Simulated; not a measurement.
**K2La2Ti3O10: the band gap up the ladder of functionals**

An exercise on one series of results from a longer session: the logs are not shown, and one member is left open.

Code: an electronic-structure code. PAW datasets, plane waves. Calculated at 0 K for a non-magnetic cell.

## The cell

The cell was relaxed beforehand with r2SCAN.

The symmetry is I4/mmm (No. 139, tetragonal); conventional cell a = 3.881 Å, c = 29.707 Å, 13.16 Å³ an atom. Near K stand 9 O at 2.75–3.08 Å; near La stand 12 O at 2.55–2.88 Å; near Ti stand 5 O at 1.74–1.98 Å; near Ti stand 6 O at 1.91–1.94 Å; near O stand 1 Ti at 1.74 Å.

The structure in full:

```cif
data_structure
_symmetry_space_group_name_H-M 'P 1'
_symmetry_Int_Tables_number 1
_cell_length_a 15.1049
_cell_length_b 15.1049
_cell_length_c 15.1049
_cell_angle_alpha 165.236
_cell_angle_beta 165.236
_cell_angle_gamma 20.938
_cell_volume 223.78
loop_
_atom_site_label
_atom_site_type_symbol
_atom_site_fract_x
_atom_site_fract_y
_atom_site_fract_z
_atom_site_occupancy
K1 K 0.29218 0.29218 0.00000 1
K2 K 0.70782 0.70782 0.00000 1
La1 La 0.42818 0.42818 0.00000 1
La2 La 0.57182 0.57182 0.00000 1
Ti1 Ti 0.14086 0.14086 0.00000 1
Ti2 Ti 0.85914 0.85914 0.00000 1
Ti3 Ti 0.00000 0.00000 0.00000 1
O1 O 0.80053 0.80053 0.00000 1
O2 O 0.19947 0.19947 0.00000 1
O3 O 0.37251 0.87251 0.50000 1
O4 O 0.87251 0.37251 0.50000 1
O5 O 0.62749 0.12749 0.50000 1
O6 O 0.12749 0.62749 0.50000 1
O7 O 0.93554 0.93554 0.00000 1
O8 O 0.00000 0.50000 0.50000 1
O9 O 0.50000 0.00000 0.50000 1
O10 O 0.06446 0.06446 0.00000 1
```

The first run:

The input, input.yaml:

```yaml
crystal:
  lattice:
    - [-1.9407416141, 1.9407416141, 14.8534868029]
    - [1.9407416141, -1.9407416141, 14.8534868029]
    - [1.9407416141, 1.9407416141, -14.8534868029]
  atoms:
    - { symbol: K, position: [0.2921819594, 0.2921819594, 0.0] }
    - { symbol: K, position: [0.7078180406, 0.7078180406, 0.0] }
    - { symbol: La, position: [0.4281778304, 0.4281778304, 0.0] }
    - { symbol: La, position: [0.5718221696, 0.5718221696, 0.0] }
    - { symbol: Ti, position: [0.1408577375, 0.1408577375, 0.0] }
    - { symbol: Ti, position: [0.8591422625, 0.8591422625, 0.0] }
    - { symbol: Ti, position: [0.0, 0.0, 0.0] }
    - { symbol: O, position: [0.8005330555, 0.8005330555, 0.0] }
    - { symbol: O, position: [0.1994669445, 0.1994669445, 0.0] }
    - { symbol: O, position: [0.3725097892, 0.8725097892, 0.5] }
    - { symbol: O, position: [0.8725097892, 0.3725097892, 0.5] }
    - { symbol: O, position: [0.6274902108, 0.1274902108, 0.5] }
    - { symbol: O, position: [0.1274902108, 0.6274902108, 0.5] }
    - { symbol: O, position: [0.9355444282, 0.9355444282, 0.0] }
    - { symbol: O, position: [0.0, 0.5, 0.5] }
    - { symbol: O, position: [0.5, 0.0, 0.5] }
    - { symbol: O, position: [0.0644555718, 0.0644555718, 0.0] }
kpoints:
  mp_grid: { grid: [10, 10, 10] }
  band_path:
    path:
      - [[0.0, 0.0, 0.0], [1.519488247718e-17, 1.340817875937e-17, 0.5], [0.25, 0.25, 0.25], [9.057204179557e-18, 0.5, -9.057204179557e-18], [0.0, 0.0, 0.0], [0.5, 0.5, -0.5], [0.2542679430507, 0.7457320569493, -0.2542679430507]]
      - [[-0.2542679430507, 0.2542679430507, 0.2542679430507], [0.0, 0.0, 0.0]]
      - [[1.519488247718e-17, 1.340817875937e-17, 0.5], [-0.008535886101423, 0.008535886101423, 0.5]]
      - [[0.5, 0.5, -0.008535886101423], [0.5, 0.5, -0.5]]
    npoints: 10
hamiltonian:
  xc: pbe
scf:
  occupations: { method: fermi_dirac, width: 0.02 }
  n_extra_bands: 8
output:
  forces: true
  stress: true
  eigenvalues: true
```

Among the steps run: Band structure with PBE; r2SCAN at the same geometry; HSE06 at the same geometry; PBE+SOC; Single point with PBE0.

One of the session's tables, all rows but one given; the rest of the session is left out.

```
  level  gap (eV)
    PBE      2.14
 r2SCAN         ?
  HSE06      3.58
PBE+SOC      2.14
   PBE0      4.32
```

Estimate the missing values for r2SCAN.

**Answer.** gap (eV): 2.51. In the column «gap (eV)» it lies between PBE+SOC (2.14) and HSE06 (3.58).

Meshes: PBE 10×10×10, r2SCAN 10×10×10, HSE06 6×6×6, PBE+SOC 10×10×10, PBE0 6×6×6

PBE reaches 60 % of the HSE06 value, and r2SCAN 70 %. PBE0 lies 0.74 eV above HSE06, which differs from it by screening the long-range exchange.

Limits of these values: Warnings in the runs' records: stress scf threshold loose, stress exchange threshold loose.

Time and hardware: 5 timed runs behind this (inputs of 17 atoms) needed 30 s to 15 min of wall time each (median 37 s), on one NVIDIA H100 GPU, with 2 threads of AMD EPYC 7R13 (Zen 3). For example: r2SCAN single point, 30 s; PBE band structure, 32 s; HSE06 single point, 14 min; PBE0 single point, 15 min. Each time covers all that its run computed. The hosts were shared, and the program was a development build.
